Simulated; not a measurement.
The system is ScAl3.

```
Sc Al
1.0
     4.08781    0.00000    0.00000
     0.00000    4.08781    0.00000
     0.00000    0.00000    4.08781
Sc Al
1 3
Direct
  0.00000 0.00000 0.00000
  0.50000 0.50000 0.00000
  0.00000 0.50000 0.50000
  0.50000 0.00000 0.50000
```

The cell is a database's computed one.

Base run:

* Program: an electronic-structure code
* Functional: LDA
* Potentials or basis: all-electron LAPW, scalar-relativistic
* Cutoff: 165 eV (chosen from the basis error)
* Basis error allowed: 0.002 eV/atom
* k mesh: 7 × 7 × 7
* Occupations: fermi-dirac, width 0.05 eV
* Spin: no spin polarisation

Its results: pressure -3.7 GPa.

Q: After a change of settings the same cell gave: pressure -0.1 GPa. Which change was it?
A. functional from LDA to PBEsol; basis error allowed from 0.002 eV/atom to 0.001 eV/atom
B. functional from LDA to PBEsol
C. functional from LDA to r2SCAN

A: C.

Runs at the PBE level aren't shown here.

Time and hardware: 4 timed runs behind this (inputs of 4 atoms) needed 4.8 to 36 s of wall time each, on 2 threads of Intel Xeon Platinum 8375C (Ice Lake) or Intel Xeon at 2.5 GHz (Skylake/Cascade Lake). The hosts were shared, so the times are rough. The program was a development build.
